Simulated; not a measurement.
# ScS: single point with PBE

Crystal: ScS.

```
CELL_PARAMETERS angstrom
0.00000 2.58300 2.58300
2.58300 0.00000 2.58300
2.58300 2.58300 0.00000
ATOMIC_POSITIONS crystal
Sc 0.50000 0.50000 0.50000
S 0.00000 0.00000 0.00000
```

* Program: an electronic-structure code
* Task: single point
* Functional: PBE
* Potentials or basis: all-electron LAPW, scalar-relativistic
* Cutoff: 221 eV (chosen from the basis error)
* Basis error allowed: 0.001 eV/atom
* k mesh: 9 × 9 × 9
* Occupations: gaussian, width 0.024 eV
* Spin: no spin polarisation

The pressure is 3.1 GPa. The band gap on the k mesh is none (metal or under the smearing width).

Levels at points of the mesh, in eV from the Fermi level:
| k point | band 10 | band 11 | band 12 | band 13 | band 14 | band 15 | band 16 | band 17 |
| --- | --- | --- | --- | --- | --- | --- | --- | --- |
| (0.00, 0.00, 0.00) | -3.02 | -3.02 | -3.02 | -0.33 | -0.33 | -0.33 | 0.17 | 0.17 |

It took 4 s on 1 thread of Arm Neoverse V2 (shared host), peak memory 0.28 GiB.
